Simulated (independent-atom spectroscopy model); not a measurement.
Calculated thin-foil intensities (RBEB ionisation, xraylib yields and rates) for an ideal detector. Only a fixed set of main lines is modelled (Kα, Kβ; from Sc Lℓ, Lη, Lα, Lβ1-4,6,15, Lγ1-3; from Gd Mα and Mβ, which are rough), and Siegbahn partners within 80 eV are merged at their weighted mean. Lines under 0.5 % are left out. Conditions: 80 keV beam, spectrum up to 20 keV.

Task: Which composition gives this spectrum?

```
energy (keV)  relative intensity
       0.525               100.0
       1.041                33.7
       1.254                18.1
       2.010                41.2
       2.136                 1.8
       3.954                0.75
       4.465                19.4
       4.827                 8.6
       4.897                 3.4
       5.157                 3.1
       5.531                 1.4
       5.804                0.77
```

In this model the signal per atom, relative to the largest, is 0.607 for the peak at 0.525, 0.818 for the peak at 1.041, 0.879 for the peak at 1.254, 1.00 for the peak at 2.010, 0.941 for the peak at 4.465.

A. Ba₂Na₂Mg₃P₄O₁₆
B. Ba₂Na₂Mg₃PO₁₀
C. BaNa₂MgP₂O₈
D. Ba₂Na₂Mg₃PO₁₆

Result: C. Assignments: 0.525 O Kα1,2, 1.041 Na Kα1,2, 1.254 Mg Kα1,2, 2.010 P Kα1,2, 2.136 P Kβ1,3, 3.954 Ba Lℓ, 4.465 Ba Lα1,2, 4.827 Ba Lβ1, 4.897 Ba Lβ3,4, 5.157 Ba Lβ2,15, 5.531 Ba Lγ1, 5.804 Ba Lγ2,3. Intensity over signal per atom gives O 100.0/0.607 ≈ 160, Na 33.7/0.818 ≈ 41, Mg 18.1/0.879 ≈ 21, P 41.2/1.00 ≈ 41, Ba 19.4/0.941 ≈ 21, in the ratio 8 : 2 : 1 : 2 : 1.
